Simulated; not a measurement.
## MnSe

Level of theory: DFT, PBE, scalar-relativistic, collinear spin; plane waves to 420 eV with PAW datasets, Γ-centred 10×10×5 mesh, 0.05 eV Gaussian smearing. The datasets are the program's generated set soft_2.

```
CELL_PARAMETERS angstrom
0.00000 2.70371 2.70371
2.70371 0.00000 2.70371
5.38837 5.38837 0.01906
ATOMIC_POSITIONS crystal
Mn 0.00000 0.00000 0.00000
Se 0.50000 0.50000 0.25000
Mn 0.00000 0.00000 0.50000
Se 0.50000 0.50000 0.75000
```

The chain of runs began from a cell as deposited in COD, expanded in volume. Of that entry: the entry's cell lengths or inner coordinates differ somewhat from later room-temperature determinations.

Magnetic state: antiferromagnetic, site spin moments Mn 4.16, -4.16 μB.

The cell is relaxed to zero pressure at this level.

Elastic constants come from the stress of slightly strained cells with relaxed atoms, in GPa, Voigt order xx, yy, zz, yz, xz, xy in the Cartesian frame of the vectors above.

```
122.2  39.5  39.5  -2.2   1.2  -1.2
 39.5 122.2  39.5   1.2  -2.2  -1.2
 39.5  39.5 122.2   1.2   1.2   2.2
 -2.2   1.2   1.2  31.1  -0.4   0.4
  1.2  -2.2   1.2  -0.4  31.1   0.4
 -1.2  -1.2   2.2   0.4   0.4  31.1
```

Problem. Work out the Voigt, Reuss and Hill moduli.

Solution. Voigt: K = (C11 + C22 + C33 + 2(C12 + C13 + C23))/9 = 67 GPa, G = (C11 + C22 + C33 − C12 − C13 − C23 + 3(C44 + C55 + C66))/15 = 35 GPa. Reuss, from the compliances S = C⁻¹: K = 67 GPa, G = 34 GPa. Hill means: K = 67 GPa, G = 35 GPa.

Problem. And Young's modulus, Poisson's ratio, Pugh's ratio and the anisotropy?

Solution. E = 9KG/(3K + G) = 89 GPa, ν = (3K − 2G)/(6K + 2G) = 0.28, K/G = 1.93 (over the 1.75 that Pugh's rule, made for metals, takes as the line between brittle and ductile), universal anisotropy index 5G_V/G_R + K_V/K_R − 6 = 0.12. The eigenvalues of C are 30, 31, 31, 83, 83, 201 GPa, all positive.

Problem. What sound velocities and Debye temperature follow for a polycrystal?

Solution. With a density of 5.655 g/cm³ (mean mass 67.0 u, 19.66 Å³/atom), K = 67.0 and G = 34.8 GPa from the unrounded constants, v_l = √((K + 4G/3)/ρ) = 4480 m/s and v_t = √(G/ρ) = 2480 m/s. The mean [(1/v_l³ + 2/v_t³)/3]^(−1/3) is 2760 m/s, and θ_D = (ħ/k_B)(6π²/V)^(1/3) v_m ≈ 300 K, with V the volume an atom. This is the low-temperature, elastic estimate.

The equation of state, an independent route, gives B0 = 67 GPa; its match is the Reuss value, 67 GPa, which holds for uniform pressure.

Cost: 100 s on 4 threads of Arm Neoverse V2, with other jobs on the host, peak memory 1 GiB.

Semilocal functionals underestimate band gaps, commonly by a third or more. Site moments are of spin, integrated over atomic spheres. For this crystal the k-mesh misses a band edge: under PBE at the relaxed cell a band path gives a gap of 0.60 eV where the mesh alone gives 0.68 eV, so gaps on the mesh are upper bounds.

The elastic tensor is that of a rock-salt crystal only faintly distorted by its magnetic order. Stretching along the cube axes, which loads the Mn–Se bonds directly, meets 122.2 GPa, while shear that mainly bends bond angles meets only 31.1 GPa. The small couplings between normal and shear strain, at most 2.2 GPa in size, reflect the trigonal symmetry of ferromagnetic (111)-type sheets stacked antiparallel. That the distortion stays slight fits high-spin d⁵ Mn²⁺, whose half-filled shell has no orbital degeneracy to drive a Jahn–Teller effect, leaving exchange striction as the probable cause. The moment of 4.16 μB supports this assignment, its reduction from the ionic value being consistent with Mn d–Se p covalency, the same mixing that carries superexchange. The relaxed cell is somewhat smaller than the measured rock-salt one, probably because PBE leaves the d electrons too delocalised and overstates that covalency. The constants describe the ordered state and don't show how the lattice stiffens or softens in the paramagnetic phase found at room temperature.
